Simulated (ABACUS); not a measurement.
The system is PbO (Litharge).

```
Pb O
1.0
     3.99000    0.00000    0.00000
     0.00000    3.99000    0.00000
     0.00000    0.00000    5.01000
Pb O
2 2
Direct
  0.50000 0.00000 0.76000
  0.00000 0.50000 0.24000
  0.50000 0.50000 0.00000
  0.00000 0.00000 0.00000
```

Program: ABACUS 3.10.1. Alike in all runs: task single point; no spin polarisation; cell as given; smearing fermi-dirac 0.05 eV.

Q: Order these runs on this cell by their band gap on the k mesh, lowest first.
A. level r2SCAN; potentials or basis SG15 ONCV 1.2 PBE, DZP LCAO (the cutoffs set its grid); k mesh 5 × 5 × 4; cutoff (eV) 1361; SCF threshold on the density 1e-07; eigensolver genelpa
B. level PBEsol; potentials or basis PseudoDojo NC SR 0.4.1 PBE standard, plane waves; k mesh 6 × 6 × 5; cutoff (eV) 1143; SCF threshold on the density 1e-08; eigensolver dav
C. level r2SCAN; potentials or basis SG15 ONCV 1.2 PBE, plane waves; k mesh 4 × 4 × 4; cutoff (eV) 1320; SCF threshold on the density 1e-08; eigensolver dav
D. level LDA; potentials or basis SG15 ONCV 1.2 PBE, plane waves; k mesh 7 × 7 × 6; cutoff (eV) 1143; SCF threshold on the density 1e-08; eigensolver dav

A: B (1.08 eV), D (1.27 eV), C (1.58 eV), A (2.05 eV).

Caveats: spin-orbit coupling is left out, which as a rule narrows the gap of such compounds by several tenths of an eV; an odd mesh through Γ misses points on the zone boundary, where band edges often lie (some runs); the atomic orbitals were generated for these runs and aren't a published set (some runs); the basis of atomic orbitals isn't converged, which shifts pressures, moduli and gaps (some runs).

Not every run made on this cell is shown here.

Wall time of the runs with 4 atoms in the input: PBEsol band structure, 19 s; LDA single point, 20 s; r2SCAN band structure (2 runs), 31 to 60 s each. They ran on 4 MPI ranks of various AMD EPYC and Intel Xeon processors. Launch command of the longest: `OMP_NUM_THREADS=1 mpirun -np 4 abacus > log`. Each time covers all that its run computed. The hosts were shared, so the times are rough.
